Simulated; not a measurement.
## Harmonic thermodynamics of MgZnO₂

All numbers below come from DFT PBE, scalar-relativistic, plane waves, PAW. Settings: 420 eV plane-wave cutoff, Γ-centred 12×12×6 mesh, fixed occupations. No spin polarisation. Phonons by linear response, acoustic sum rule imposed.

Equilibrium structure at this level:
```cif
data_structure
_symmetry_space_group_name_H-M 'P 1'
_symmetry_Int_Tables_number 1
_cell_length_a 3.2985
_cell_length_b 3.2985
_cell_length_c 5.2030
_cell_angle_alpha 90.000
_cell_angle_beta 90.000
_cell_angle_gamma 120.000
_cell_volume 49.03
loop_
_atom_site_label
_atom_site_type_symbol
_atom_site_fract_x
_atom_site_fract_y
_atom_site_fract_z
_atom_site_occupancy
Mg1 Mg 0.33333 0.66667 0.49682 1
Zn1 Zn 0.66667 0.33333 0.00374 1
O1 O 0.33333 0.66667 0.88241 1
O2 O 0.66667 0.33333 0.38903 1
```

It was relaxed at this level from a Materials Project cell. The q mesh is coarse, so values between its points are rough.

Force constants from linear response on a 3×3×1 q mesh, interpolated to a fine mesh.

(1) How much zero-point energy does an atom carry?

(2) How large are the vibrational entropy and heat capacity at 300 K?

(3) Tabulate them against temperature.

Answers

(1) 63.3 meV.

(2) S = 2.36 k_B and C_V = 2.35 k_B per atom, 78 % of the Dulong–Petit value.

(3)
```tsv
T (K)	F_vib (meV/atom)	S (k_B/atom)	C_V (k_B/atom)
100	61.6	0.56	0.91
200	52.8	1.50	1.85
300	36.0	2.36	2.35
400	12.5	3.07	2.60
500	-16.6	3.67	2.73
600	-50.5	4.18	2.81
700	-88.4	4.61	2.86
800	-129.9	5.00	2.89
900	-174.4	5.34	2.91
1000	-221.8	5.65	2.93
```

Timing: the PBE phonon run behind this took 17 min of wall time on one thread of Arm Neoverse V2, with a peak memory of 1.4 GiB. The command was `dft run input.yaml --threads 1 --pin off --max-ram 2560MiB --backend cpu --events-out ev --progress --plain --runs-dir out`. The host was shared, so the time is rough. The program was a development build.
